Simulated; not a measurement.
# HfBe2 under changes of volume

One of the cells (13.072 Å³/atom); the others are scaled copies at fixed shape and fractional positions:

```xyz
3
Lattice="3.7795 0.0000 0.0000 -1.8898 3.2731 0.0000 0.0000 0.0000 3.1700" Properties=species:S:1:pos:R:3 pbc="T T T"
Hf    0.0000    0.0000    0.0000
Be    1.8898    1.0910    1.5850
Be    0.0000    2.1821    1.5850
```

The cell comes from a database or a generator and needn't be the stable form of this composition.

- Program: an electronic-structure code
- Functional: PBEsol
- Potentials or basis: built-in PAW
- Cutoff: 420 eV (not typed: the program's choice for these potentials)
- k mesh: 8 × 8 × 8
- Occupations: fermi-dirac, width 0.05 eV
- Spin: no spin polarisation

```tsv
volume (Å³/atom)	energy over the lowest point (meV/atom)	pressure (GPa)
12.287	10.06	6.2
12.549	2.61	3.1
12.810	0.00	0.2
13.072	1.80	-2.4
13.333	?	?
13.595	17.07	-6.8
13.856	29.83	-8.8
```

What does the run at 13.333 Å³/atom give?

Energy over the lowest point 7.61 meV/atom; pressure -4.7 GPa.

Worked out: A Birch-Murnaghan fit of order 3 (a polynomial in V^(-2/3)) to the other rows has its minimum at 12.83 Å³/atom with B0 = V·E''(V) = 131 GPa and B' = 3.6 at fixed shape and positions, which overstates the stiffness. It gives 7.59 meV/atom at 13.333 Å³/atom, against the run's 7.61, and -dE/dV = -4.7 GPa, against -4.7.

Energies are extrapolated to zero smearing.

Caveats: the PAW data sets come from PBE, with cores solved anew for the run's functional, which leaves a small shift of forces and pressure.

Timing: 7 timed runs behind this (PBEsol single point; inputs of 3 atoms) needed 0.81 to 1.4 s of wall time each (median 1.1 s), on 2 threads of Intel Xeon 6975P-C (Granite Rapids). Launch command: `dft run input.yaml --threads 2 --pin off --max-ram 5632MiB --backend cpu --events-out ev --progress --plain --runs-dir out`. The hosts were shared, and the program was a development build.
